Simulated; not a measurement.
Relaxing LiIn

Method: DFT PBEsol, scalar-relativistic, plane waves, PAW. Run with 420 eV cutoff, 14×14×14 k-mesh, Gaussian smearing of 0.10 eV, no spin polarisation.

What was changed: uniaxial strain along a, with b, c and atoms relaxed: +2.0 %.

Command:

```bash
dft run input.yaml --threads 1 --pin off --max-ram 2560MiB --backend cpu --events-out ev --progress --plain --runs-dir out
```

Input:

```yaml
crystal:
  lattice:
    - [0.0, 3.4557290071, 3.4557290071]
    - [3.3710297667, 0.0423496202, 3.4133793869]
    - [3.3710297667, 3.4133793869, 0.0423496202]
  atoms:
    - { symbol: Li, position: [0.0002929683, -0.0003084226, -0.0003084226] }
    - { symbol: Li, position: [0.2497070317, 0.2503084226, 0.2503084226] }
    - { symbol: In, position: [0.4994520933, 0.500569669, 0.500569669] }
    - { symbol: In, position: [0.7505479067, 0.749430331, 0.749430331] }
basis:
  ecutwfc: 420
kpoints:
  mp_grid: { grid: [14, 14, 14] }
hamiltonian:
  xc: pbesol
scf:
  occupations: { method: gaussian, width: 0.1 }
output:
  forces: true
  stress: true
  eigenvalues: true
relax:
  adjacent_minimum: "off"
  f_tol: 0.008
  max_steps: 40
  cell: { stress_tol: 0.015, fix: [a, angles] }
```

F is the free energy. Steps run on the plane waves of an earlier cell, but the last one, and at times one on the way, on a freshly chosen basis, so a repeated geometry can differ a little in energy. The held parts of the cell keep their stress, so P needn't end at zero.

Steps:

```
step F − F(1) (eV) largest force component (eV/Å) V (Å³/atom) P (GPa)
   1         0.0000                           0.033       19.635    -0.29
   2         0.0001                           0.040       19.635    -0.29
   3        -0.0002                           0.001       19.633    -0.29
   4        -0.0002                           0.001       19.633    -0.29
```

Relaxed structure:

```cif
data_structure
_symmetry_space_group_name_H-M 'P 1'
_symmetry_Int_Tables_number 1
_cell_length_a 4.8871
_cell_length_b 4.7973
_cell_length_c 4.7973
_cell_angle_alpha 59.584
_cell_angle_beta 59.381
_cell_angle_gamma 59.381
_cell_volume 78.53
loop_
_atom_site_label
_atom_site_type_symbol
_atom_site_fract_x
_atom_site_fract_y
_atom_site_fract_z
_atom_site_occupancy
Li1 Li 0.00067 0.99933 0.99933 1
Li2 Li 0.24933 0.25067 0.25067 1
In1 In 0.49875 0.50124 0.50124 1
In2 In 0.75125 0.74876 0.74876 1
```

Symmetry: Imma, No. 74, orthorhombic system. The conventional cell has a = 4.767 Å, b = 4.887 Å, c = 6.742 Å, α = 90.00°, β = 90.00°, γ = 90.00°. Around Li (site symmetry mm2) lie 4 Li at 2.91 to 2.97 Å and 4 In at 2.92 to 2.97 Å. Around In (site symmetry mm2) lie 4 Li at 2.92 to 2.97 Å and 4 In at 2.93 to 2.96 Å.

The run converged. The run took 5.2 min on 1 thread of Arm Neoverse V1, with other jobs on the host, peak memory 1.2 GiB.